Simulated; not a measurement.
## An elastic constant from a strain scan in W3O8

Computed with an electronic-structure code, DFT PBEsol, scalar-relativistic, plane waves, PAW. Cutoff 420 eV, Γ-centred 8×8×10 k-points, Gaussian smearing of 0.15 eV. Spin–orbit coupling is left out, which matters for the heavy elements here. No spin polarisation. Energies are free energies at this smearing, counted from the undisturbed cell; pressure is positive in compression.

The starting cell (relaxed at this level; it needn't be the usual structure):

```
CELL_PARAMETERS angstrom
3.24079 -5.10406 0.00000
3.24079 5.10406 0.00000
0.00000 0.00000 3.78186
ATOMIC_POSITIONS crystal
W 0.00000 0.00000 0.00000
W 0.68561 0.31439 0.00000
W 0.31439 0.68561 0.00000
O 0.50000 0.50000 0.00000
O 0.00000 0.00000 0.50000
O 0.69118 0.30882 0.50000
O 0.30882 0.69118 0.50000
O 0.04209 0.33613 0.00000
O 0.95791 0.66387 0.00000
O 0.33613 0.04209 0.00000
O 0.66387 0.95791 0.00000
```

The cell is strained by ε times the Voigt pattern (1, -1, 0, 0, 0, 0) (xx, yy, zz, yz, xz, xy; engineering shear) with fractional coordinates fixed. The cell holds 11 atoms in V0 = 125.11 Å³. The stress column is τ = (1/V0) dE/dε, got from the stress tensor σ (compression positive) at each point as −det(1 + εP) σ : P(1 + εP)⁻¹, with P the pattern as a tensor.

```csv
ε,ΔE (meV/atom),τ (GPa)
-0.0200,7.338,-10.301
-0.0150,4.124,-7.814
-0.0100,1.818,-5.241
-0.0050,0.425,-2.561
0.0000,0.000,0.240
0.0050,0.598,3.168
0.0100,2.267,6.211
0.0150,5.032,9.359
0.0175,6.836,10.969
0.0200,?,?
```

Question: Which combination of elastic constants does this scan measure, and how large is it?

Answer: For small ε, τ = τ0 + Kε with K = pᵀCp, which for this pattern is C11 + C22 − 2 C12 in the Cartesian frame shown. The parabola through τ at ε = -0.0050, 0 and 0.0050 has slope K = 573 GPa at zero. The energies per cell, E = NΔE, of the same two points give K = 2[E(ε₊)/ε₊ − E(ε₋)/ε₋]/[(ε₊ − ε₋)V0] = 576 GPa, in agreement. These are clamped-ion values.

Question: Predict the withheld row at ε = 0.0200 from the harmonic law, and compare.

Answer: ΔE = V0(τ0 ε + Kε²/2)/N = 8.476 meV/atom and τ = 11.70 GPa. The calculation gives 8.922 meV/atom and 12.60 GPa: the energy lies 5 % above the harmonic value.

Forces appear on the atoms along this scan, and letting them relax would lower the energy and soften the response. No gap shows at this level, though a semilocal functional can close a small gap that the real compound has; without a gap these slopes depend on the k mesh and the smearing.

Cost: 10 runs of about 12 core-minutes in all, on Arm Neoverse V2 (shared hosts).